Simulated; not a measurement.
**NbAl3: the effect of functional**

The system is NbAl3.

```
Nb Al
1.0
    -1.91698    1.91698    4.29245
     1.91698   -1.91698    4.29245
     1.91698    1.91698   -4.29245
Nb Al
1 3
Direct
  0.00000 0.00000 0.00000
  0.25000 0.75000 0.50000
  0.75000 0.25000 0.50000
  0.50000 0.50000 0.00000
```

The cell comes from a database or a generator and needn't be the stable form of this composition.

Alike in all runs:

```yaml
Program: an electronic-structure code
Task: equation of state
Potentials_or_basis: built-in PAW
k_mesh: 10 × 10 × 10
Occupations: fermi-dirac, width 0.05 eV
Spin: no spin polarisation
```

Problem. One run gave: V0 of scaled cells 15.76 Å³/atom; B0 136 GPa. Which functional did it use?
A. PBEsol
B. LDA
C. r2SCAN

Solution. C.

```csv
functional,cutoff,V0 of scaled cells (Å³/atom),B0 (GPa)
LDA,420 eV,15.30,139
PBEsol,420 eV,15.66,133
r2SCAN,500 eV,15.76,136
```

Caveats: the cell was scaled at fixed shape and fractional positions, which overstates the stiffness of a crystal with free parameters, most of all of layers and chains; the PAW data sets come from PBE, with cores solved anew for the run's functional, which leaves a small shift of forces and pressure.

Not every run made on this cell is shown here.

Wall-clock times with 4 atoms in the input: PBEsol equation of state, 43 s; LDA equation of state, 44 s; r2SCAN equation of state, 1.8 min. They ran on one thread of Intel Xeon at 2.3 GHz. The times give a sense of scale, and aren't a controlled comparison. The hosts were shared with other jobs. The program was a development build.
